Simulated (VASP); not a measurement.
Write the native input for VASP 6.6.1 that does the following.

```
Task                   : single point
Functional             : PBEsol
Potentials or basis    : VASP PAW PBE potentials, release 64 (Al, Cu)
Cutoff                 : 520 eV
k mesh                 : 12 × 12 × 12
Occupations            : gaussian, width 0.1 eV
Spin                   : no spin polarisation
Dipole correction      : no
Further INCAR settings : ALGO = Normal; EDIFF = 1e-06; NBANDS = 14
```

The structure of AlCu lies in POSCAR:

```
AlCu
1.0
    3.1146816268     -0.0599501800      0.0599501800
   -0.0599501800      3.1146816268      0.0599501800
    0.0599501800      0.0599501800      3.1146816268
Al Cu
1 1
Direct
   -0.0057783006     -0.0057783006      0.0057783006
    0.5057783006      0.5057783006      0.4942216994
```

The cell comes from a database or a generator and needn't be the stable form of this composition.

The cell isn't the ideal one: strained and moved within a subgroup.

These files were run (other wordings do the same):

INCAR

```
  PREC = Accurate
  ENCUT = 520
  EDIFF = 1E-6
  ISMEAR = 0
  SIGMA = 0.1
  LREAL = False
  LASPH = True
  NELM = 100
  ALGO = Normal
  ISIF = 2
  LWAVE = False
  LCHARG = True
  GGA = PS
  LELF = True
  LVHAR = True
  NBANDS = 14
```

KPOINTS

```
Automatic mesh
0
Gamma
  12 12 12
```

Potentials or basis: VASP PAW PBE potentials, release 64 (Al, Cu).

The run is started by

```sh
$ cat potpaw_PBE.64/Al/POTCAR potpaw_PBE.64/Cu/POTCAR > POTCAR
$ mpirun -np 1 vasp_std > vasp.out
```

It gave:

```
Pressure               : -12.3 GPa
Largest force          : 0.215 eV/Å
Band gap on the k mesh : none (metal or under the smearing width)
```

Caveat: the PAW data sets were made with another functional, which shifts forces and pressure a little.

It took 28 s on 1 thread of Intel(R) Xeon(R) Platinum 8375C CPU @ 2.90GHz (Ice Lake), with other jobs on the host, peak memory 0.2 GiB.
